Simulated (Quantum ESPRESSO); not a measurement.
# ZrO2 (Fm-3m) in Quantum ESPRESSO: equation of state

How stiff is ZrO2 in PBE, and what volume does it want? The cell is scaled to several volumes.

All numbers are computed with Quantum ESPRESSO 7.5; they aren't measurements. Logs are shortened: lines on timing, memory, paths and dates and some standing lists are left out, and cuts for length are marked.

**1. Starting point**

It takes space group Fm-3m (No. 225, cubic). The conventional cell has a = 5.090 Å, b = 5.090 Å, c = 5.090 Å, α = 90.00°, β = 90.00°, γ = 90.00°. Around Zr (site symmetry m-3m) lie 8 O at 2.20 Å. Around O (site symmetry -43m) lie 4 Zr at 2.20 Å.

Measurements of this composition are mostly on another form, of space group No. 14.

**2. Single point, PBE, 10.33 Å³/atom**

File pw.in:

```
&CONTROL
  calculation = 'scf'
  prefix = 'pwscf'
  outdir = './tmp'
  pseudo_dir = './pseudo'
  tprnfor = .true.
  tstress = .true.
  disk_io = 'nowf'
/
&SYSTEM
  ibrav = 0
  nat = 3
  ntyp = 2
  ecutwfc = 55
  ecutrho = 440
  nbnd = 19
  occupations = 'smearing'
  smearing = 'fd'
  degauss = 0.00367493
/
&ELECTRONS
  conv_thr = 6d-10
  electron_maxstep = 120
  mixing_beta = 0.5
/
ATOMIC_SPECIES
Zr    91.2240 Zr_pbe_v1.uspp.F.UPF
O     15.9990 O.pbe-n-kjpaw_psl.0.1.UPF
CELL_PARAMETERS angstrom
   0.0000000000    2.4931178683    2.4931178683
   2.4931178683    0.0000000000    2.4931178683
   2.4931178683    2.4931178683    0.0000000000
ATOMIC_POSITIONS crystal
Zr     0.0000000000    0.0000000000    0.0000000000
O      0.7500000000    0.7500000000    0.7500000000
O      0.2500000000    0.2500000000    0.2500000000
K_POINTS automatic
9 9 9 0 0 0
```

Potentials or basis: SSSP 1.3 efficiency PBE.

Launch:

```
OMP_NUM_THREADS=1 pw.x -in pw.in > pw.out
```

pw.out:

```text
This program is part of the open-source Quantum ESPRESSO suite
     for quantum simulation of materials; please cite
         "P. Giannozzi et al., J. Phys.:Condens. Matter 21 395502 (2009);
         "P. Giannozzi et al., J. Phys.:Condens. Matter 29 465901 (2017);
         "P. Giannozzi et al., J. Chem. Phys. 152 154105 (2020);
     in publications or presentations arising from this work. More details at

     file O.pbe-n-kjpaw_psl.0.1.UPF: wavefunction(s)  2P renormalized
     Message from routine setup:
     using ibrav=0 with symmetry is DISCOURAGED, use correct ibrav instead

     G-vector sticks info
     --------------------
     sticks:   dense  smooth     PW     G-vecs:    dense   smooth      PW
     Sum        1345     673    211                32647    11575    1989

     Using Slab Decomposition

     bravais-lattice index     =            0
     lattice parameter (alat)  =       6.6628  a.u.
     unit-cell volume          =     209.1486 (a.u.)^3
     number of atoms/cell      =            3
     number of atomic types    =            2
     number of electrons       =        24.00
     number of Kohn-Sham states=           19
     kinetic-energy cutoff     =      55.0000  Ry
     charge density cutoff     =     440.0000  Ry
     scf convergence threshold =      6.0E-10
     mixing beta               =       0.5000
     number of iterations used =            8  plain     mixing
     Exchange-correlation= SLA  PW   PBX  PBC
                           (   1   4   3   4   0   0   0)

     celldm(1)=   6.662798  celldm(2)=   0.000000  celldm(3)=   0.000000
     celldm(4)=   0.000000  celldm(5)=   0.000000  celldm(6)=   0.000000

     crystal axes: (cart. coord. in units of alat)
               a(1) = (   0.000000   0.707107   0.707107 )
               a(2) = (   0.707107   0.000000   0.707107 )
               a(3) = (   0.707107   0.707107   0.000000 )

     reciprocal axes: (cart. coord. in units 2 pi/alat)
               b(1) = ( -0.707107  0.707107  0.707107 )
               b(2) = (  0.707107 -0.707107  0.707107 )
               b(3) = (  0.707107  0.707107 -0.707107 )

     PseudoPot. # 1 for Zr read from file:
     Zr_pbe_v1.uspp.F.UPF
     Pseudo is Ultrasoft + core correction, Zval = 12.0
     Generated by new atomic code, or converted to UPF format
     Using radial grid of  887 points,  6 beta functions with:
                l(1) =   0
                l(2) =   0
                l(3) =   1
                l(4) =   1
                l(5) =   2
                l(6) =   2
     Q(r) pseudized with  6 coefficients,  rinner =    1.200   1.200   1.200
                                                       1.200   1.200

     PseudoPot. # 2 for O  read from file:
     O.pbe-n-kjpaw_psl.0.1.UPF
     Pseudo is Projector augmented-wave + core cor, Zval =  6.0
     Generated using "atomic" code by A. Dal Corso  v.5.0.99 svn rev. 10869
     Shape of augmentation charge: BESSEL
     Using radial grid of 1095 points,  4 beta functions with:
                l(1) =   0
                l(2) =   0
                l(3) =   1
                l(4) =   1
     Q(r) pseudized with 0 coefficients

     atomic species   valence    mass     pseudopotential
     Zr               12.00    91.22400     Zr( 1.00)
     O                 6.00    15.99900     O ( 1.00)

     48 Sym. Ops., with inversion, found

   Cartesian axes

     site n.     atom                  positions (alat units)
         1        Zr     tau(   1) = (   0.0000000   0.0000000   0.0000000  )
         2        O      tau(   2) = (   1.0606602   1.0606602   1.0606602  )
         3        O      tau(   3) = (   0.3535534   0.3535534   0.3535534  )

     number of k points=    35  Fermi-Dirac smearing, width (Ry)=  0.0037
                       cart. coord. in units 2pi/alat
        k(    1) = (   0.0000000   0.0000000   0.0000000), wk =   0.0027435
        k(    2) = (   0.0785674   0.0785674  -0.0785674), wk =   0.0219479
        k(    3) = (   0.1571348   0.1571348  -0.1571348), wk =   0.0219479
        k(    4) = (   0.2357023   0.2357023  -0.2357023), wk =   0.0219479
        k(    5) = (   0.3142697   0.3142697  -0.3142697), wk =   0.0219479
        k(    6) = (   0.1571348   0.0000000  -0.0000000), wk =   0.0164609
[... 27 lines left out ...]
        k(   34) = (  -0.0000000  -0.4714045   0.6285394), wk =   0.0658436
        k(   35) = (  -0.0785674  -0.3928371   0.7071068), wk =   0.0658436

     Dense  grid:    32647 G-vectors     FFT dimensions: (  45,  45,  45)

     Smooth grid:    11575 G-vectors     FFT dimensions: (  32,  32,  32)

     Check: negative core charge=   -0.000001

     Initial potential from superposition of free atoms

     starting charge      23.9978, renormalised to      24.0000

     negative rho (up, down):  6.054E-02 0.000E+00
     Starting wfcs are   21 randomized atomic wfcs

     Self-consistent Calculation

     iteration #  1     ecut=    55.00 Ry     beta= 0.50
     Davidson diagonalization with overlap
     ethr =  1.00E-02,  avg # of iterations =  3.4

     negative rho (up, down):  6.286E-02 0.000E+00

     total energy              =    -182.53272606 Ry
     estimated scf accuracy    <       1.08016161 Ry

     iteration #  2     ecut=    55.00 Ry     beta= 0.50
     Davidson diagonalization with overlap
     ethr =  4.50E-03,  avg # of iterations =  2.1

     negative rho (up, down):  6.363E-02 0.000E+00

     total energy              =    -182.84030608 Ry
     estimated scf accuracy    <       0.42074467 Ry

     iteration #  3     ecut=    55.00 Ry     beta= 0.50
     Davidson diagonalization with overlap
     ethr =  1.75E-03,  avg # of iterations =  1.6

     negative rho (up, down):  6.538E-02 0.000E+00

     total energy              =    -182.92718896 Ry
     estimated scf accuracy    <       0.01110174 Ry

     iteration #  4     ecut=    55.00 Ry     beta= 0.50
     Davidson diagonalization with overlap
     ethr =  4.63E-05,  avg # of iterations =  2.3

     negative rho (up, down):  6.577E-02 0.000E+00

     total energy              =    -182.92910728 Ry
     estimated scf accuracy    <       0.00072217 Ry

     iteration #  5     ecut=    55.00 Ry     beta= 0.50
     Davidson diagonalization with overlap
     ethr =  3.01E-06,  avg # of iterations =  3.3

     negative rho (up, down):  6.572E-02 0.000E+00

     total energy              =    -182.92909759 Ry
     estimated scf accuracy    <       0.00013993 Ry
[... 19 lines left out ...]
     iteration #  8     ecut=    55.00 Ry     beta= 0.50
     Davidson diagonalization with overlap
     ethr =  3.00E-09,  avg # of iterations =  2.0

     negative rho (up, down):  6.570E-02 0.000E+00

     total energy              =    -182.92912609 Ry
     estimated scf accuracy    <       0.00000002 Ry

     iteration #  9     ecut=    55.00 Ry     beta= 0.50
     Davidson diagonalization with overlap
     ethr =  8.95E-11,  avg # of iterations =  1.7

     negative rho (up, down):  6.570E-02 0.000E+00

     total energy              =    -182.92912608 Ry
     estimated scf accuracy    <          6.5E-09 Ry

     iteration # 10     ecut=    55.00 Ry     beta= 0.50
     Davidson diagonalization with overlap
     ethr =  2.72E-11,  avg # of iterations =  2.0

     negative rho (up, down):  6.571E-02 0.000E+00

     total energy              =    -182.92912609 Ry
     estimated scf accuracy    <          6.3E-10 Ry

     iteration # 11     ecut=    55.00 Ry     beta= 0.50
     Davidson diagonalization with overlap
     ethr =  2.63E-12,  avg # of iterations =  2.0

     negative rho (up, down):  6.571E-02 0.000E+00

     End of self-consistent calculation

          k = 0.0000 0.0000 0.0000 (  1459 PWs)   bands (ev):

   -34.5046 -12.3314 -12.3314 -12.3314  -5.1927  -2.4048   7.7075   7.7075
     7.7075  12.7487  12.7487  12.7487  16.8277  16.8277  20.3481  23.4369
    23.4369  23.4369  28.2019

          k = 0.0786 0.0786-0.0786 (  1435 PWs)   bands (ev):

   -34.4971 -12.4530 -12.3422 -12.3422  -4.9832  -2.5506   7.8372   7.8372
     8.0832  12.4491  12.5027  12.5027  17.0930  17.0930  20.7352  22.9474
    23.2276  23.2276  27.9874

          k = 0.1571 0.1571-0.1571 (  1423 PWs)   bands (ev):

   -34.4779 -12.7376 -12.3692 -12.3692  -4.5124  -2.8282   8.1687   8.1687
     9.0047  11.8043  12.0363  12.0363  17.5398  17.5398  20.7556  22.7971
    22.7971  22.8263  27.4439

          k = 0.2357 0.2357-0.2357 (  1441 PWs)   bands (ev):

   -34.4560 -13.0296 -12.3996 -12.3996  -4.1942  -2.8740   8.5368   8.5368
     9.9937  11.1907  11.7106  11.7106  17.6905  17.6905  20.0686  22.5001
    22.5001  23.2117  27.3454

          k = 0.3143 0.3143-0.3143 (  1446 PWs)   bands (ev):

   -34.4416 -13.2059 -12.4193 -12.4193  -4.1820  -2.6773   8.7539   8.7539
    10.5828  10.8273  11.6192  11.6192  17.5750  17.5750  19.9409  22.4317
    22.4317  22.6828  28.0891

          k = 0.1571 0.0000-0.0000 (  1435 PWs)   bands (ev):

   -34.4946 -12.4678 -12.3584 -12.3584  -4.9083  -2.6034   7.8721   7.8721
     8.2425  11.6993  12.7890  12.7890  16.9782  17.2917  20.9004  22.9300
    22.9300  23.1879  28.0298

          k = 0.2357 0.0786-0.0786 (  1432 PWs)   bands (ev):

   -34.4793 -12.6796 -12.3896 -12.3876  -4.5026  -2.8547   8.1339   8.1494
     9.0242  10.8705  12.5600  12.6089  17.2867  17.6672  21.1245  22.4701
    22.5531  22.9604  27.8667

          k = 0.3143 0.1571-0.1571 (  1435 PWs)   bands (ev):

   -34.4583 -12.9473 -12.4353 -12.4209  -4.0898  -3.0079   8.4948   8.5013
    10.0497  10.3367  12.0948  12.2379  17.5556  17.8762  20.3819  22.1888
    22.3097  23.4759  27.5950
[... 133 lines left out ...]
          k =-0.0786-0.3928 0.5500 (  1442 PWs)   bands (ev):

   -34.4235 -13.0285 -12.8433 -12.5041  -3.4553  -3.0697   8.2437   8.9733
    10.1500  10.8899  12.1688  12.5323  17.6947  18.2219  20.1185  20.6813
    21.5865  25.1686  29.2715

          k =-0.0000-0.3143 0.4714 (  1443 PWs)   bands (ev):

   -34.4308 -13.0137 -12.7756 -12.4704  -3.4169  -3.2416   8.3676   9.1644
     9.7973  10.8977  11.8920  12.5226  17.5076  18.2652  20.5380  20.6017
    21.8117  24.7964  29.0648

          k =-0.0786-0.5500 0.7071 (  1446 PWs)   bands (ev):

   -34.4204 -13.2050 -12.6457 -12.5516  -3.6176  -2.8782   7.4303   9.5147
    10.0653  11.5710  11.9032  12.9851  17.5988  18.2941  19.9643  20.8331
    21.2300  26.0633  28.8460

          k =-0.0000-0.4714 0.6285 (  1442 PWs)   bands (ev):

   -34.4187 -13.1130 -12.7867 -12.5445  -3.4865  -2.9579   7.7078   9.1965
    10.3766  11.0941  11.9223  13.0634  17.7309  18.3392  19.9533  20.5161
    21.3135  26.1290  29.0000

          k =-0.0786-0.3928 0.7071 (  1442 PWs)   bands (ev):

   -34.4196 -13.0167 -12.8728 -12.5498  -3.2979  -3.1541   8.1814   8.6387
    10.5233  10.9643  11.9772  12.9306  17.9452  18.1898  20.1366  20.3292
    21.3430  25.8269  29.7038

     the Fermi energy is    14.9448 ev

!    total energy              =    -182.92912609 Ry
     estimated scf accuracy    <          1.0E-11 Ry
     smearing contrib. (-TS)   =      -0.00000000 Ry
     internal energy E=F+TS    =    -182.92912609 Ry

     The total energy is F=E-TS. E is the sum of the following terms:
     one-electron contribution =     -18.95855750 Ry
     hartree contribution      =      26.01283483 Ry
     xc contribution           =     -33.02522041 Ry
     ewald contribution        =    -137.93918720 Ry
     one-center paw contrib.   =     -19.01899581 Ry

     convergence has been achieved in  11 iterations

     negative rho (up, down):  6.571E-02 0.000E+00

     Forces acting on atoms (cartesian axes, Ry/au):

     atom    1 type  1   force =     0.00000000    0.00000000    0.00000000
     atom    2 type  2   force =    -0.00000000    0.00000000    0.00000000
     atom    3 type  2   force =     0.00000000    0.00000000    0.00000000

     Total force =     0.000000     Total SCF correction =     0.000000

     Computing stress (Cartesian axis) and pressure

     negative rho (up, down):  6.571E-02 0.000E+00
          total   stress  (Ry/bohr**3)                   (kbar)     P=      207.75
   0.00141225  -0.00000000   0.00000000          207.75       -0.00        0.00
  -0.00000000   0.00141225   0.00000000           -0.00      207.75        0.00
   0.00000000   0.00000000   0.00141225            0.00        0.00      207.75

=------------------------------------------------------------------------------=
   JOB DONE.
=------------------------------------------------------------------------------=
```

Wall time 15 s (1 thread of Arm Neoverse V2, shared host); peak memory 0.17 GiB.

Results:

- Free energy: -2488.8776 eV
- Pressure: 20.8 GPa
- Band gap on the k mesh: 3.58 eV, indirect (least direct gap 4.08 eV)

Caveat: an odd mesh through Γ misses points on the zone boundary, where band edges often lie.

**3. Single point, PBE, 10.55 Å³/atom**

Edit pw.in of step 2 so:

```diff
@@ -29,5 +29,5 @@
 CELL_PARAMETERS angstrom
-   0.0000000000    2.4931178683    2.4931178683
-   2.4931178683    0.0000000000    2.4931178683
-   2.4931178683    2.4931178683    0.0000000000
+   0.0000000000    2.5106756148    2.5106756148
+   2.5106756148    0.0000000000    2.5106756148
+   2.5106756148    2.5106756148    0.0000000000
 ATOMIC_POSITIONS crystal
```

Potentials or basis: SSSP 1.3 efficiency PBE.

Launch:

```
OMP_NUM_THREADS=1 pw.x -in pw.in > pw.out
```

Wall time 15 s (1 thread of Arm Neoverse V2, shared host); peak memory 0.17 GiB.

The run converged. Its results:

- Free energy: -2488.9505 eV
- Pressure: 14.3 GPa
- Band gap on the k mesh: 3.52 eV, indirect (least direct gap 4.02 eV)

Caveat: an odd mesh through Γ misses points on the zone boundary, where band edges often lie.

**4. Single point, PBE, 10.77 Å³/atom**

Edit pw.in of step 3 so:

```diff
@@ -29,5 +29,5 @@
 CELL_PARAMETERS angstrom
-   0.0000000000    2.5106756148    2.5106756148
-   2.5106756148    0.0000000000    2.5106756148
-   2.5106756148    2.5106756148    0.0000000000
+   0.0000000000    2.5279911663    2.5279911663
+   2.5279911663    0.0000000000    2.5279911663
+   2.5279911663    2.5279911663    0.0000000000
 ATOMIC_POSITIONS crystal
```

Launch:

```
OMP_NUM_THREADS=1 pw.x -in pw.in > pw.out
```

Wall time 15 s (1 thread of Arm Neoverse V2, shared host); peak memory 0.17 GiB.

Results (log left out):

* Free energy: -2488.9982 eV
* Pressure: 8.5 GPa
* Band gap on the k mesh: 3.46 eV, indirect (least direct gap 3.95 eV)

Caveat: an odd mesh through Γ misses points on the zone boundary, where band edges often lie.

**5. Single point, PBE, 10.99 Å³/atom**

Edit pw.in of step 4 so:

```diff
@@ -29,5 +29,5 @@
 CELL_PARAMETERS angstrom
-   0.0000000000    2.5279911663    2.5279911663
-   2.5279911663    0.0000000000    2.5279911663
-   2.5279911663    2.5279911663    0.0000000000
+   0.0000000000    2.5450727058    2.5450727058
+   2.5450727058    0.0000000000    2.5450727058
+   2.5450727058    2.5450727058    0.0000000000
 ATOMIC_POSITIONS crystal
```

Launch:

```
OMP_NUM_THREADS=1 pw.x -in pw.in > pw.out
```

Wall time 22 s (1 thread of Arm Neoverse V2, shared host); peak memory 0.17 GiB.

It converged, with:

* Free energy: -2489.0230 eV
* Pressure: 3.2 GPa
* Band gap on the k mesh: 3.41 eV, indirect (least direct gap 3.89 eV)

Caveat: an odd mesh through Γ misses points on the zone boundary, where band edges often lie.

(Part 1 of 2 ends here.)
